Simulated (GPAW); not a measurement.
Input of a GPAW 26.7.0 run:

The input run.py:

```python
from ase.io import read
from gpaw import PW
from gpaw.dft import DFT

atoms = read('POSCAR')
atoms.set_initial_magnetic_moments([3.0, 0.0])

dft = DFT(atoms,
          mode=PW(800),
          xc='PBE',
          kpts={'size': (7, 7, 7), 'gamma': True},
          occupations={'name': 'fermi-dirac', 'width': 0.05},
          nbands=23,
          convergence={'density': 1e-05, 'energy': 1e-05},
          maxiter=150,
          txt='gpaw.txt')
print(f'Energy: {dft.calculate_energy():.6f} eV')
print('Forces (eV/A):')
print(dft.calculate_forces().round(4))
print('Stress (eV/A^3):', dft.calculate_stress().round(6))
print('Moments:', dft.magmoms()[1].round(3))
dft.write_gpw_file('gs.gpw')
```

File POSCAR:

```
NdTe
1.0
    0.0000000000      3.1310000000      3.1310000000
    3.1310000000      0.0000000000      3.1310000000
    3.1310000000      3.1310000000      0.0000000000
Nd Te
1 1
Direct
    0.0000000000      0.0000000000      0.0000000000
    0.5000000000      0.5000000000      0.5000000000
```

Potentials or basis: GPAW PAW data sets (gpaw-data 1.2.1), pw.

Run with:

```bash
$ OMP_NUM_THREADS=1 python run.py
```

Estimate the band gap on the k mesh.

none (metal or under the smearing width).

Estimate the pressure.

4.0 GPa.

Predict the net moment.

3.73 μB per cell.

Caveat: one-centre terms of the f shell are cut off; the magnetic or orbital state may not be the lowest; spin-orbit coupling is left out, which moves the levels of the heavy elements; without U or exact exchange the f levels are misplaced, which can close gaps and shift moments and volumes. The state reached can hang on the start; a lower one may exist.

The PBE single point behind this (2 atoms in its input) took 97 s of wall time on one thread of Arm Neoverse V1. The host was shared, so the time is rough.
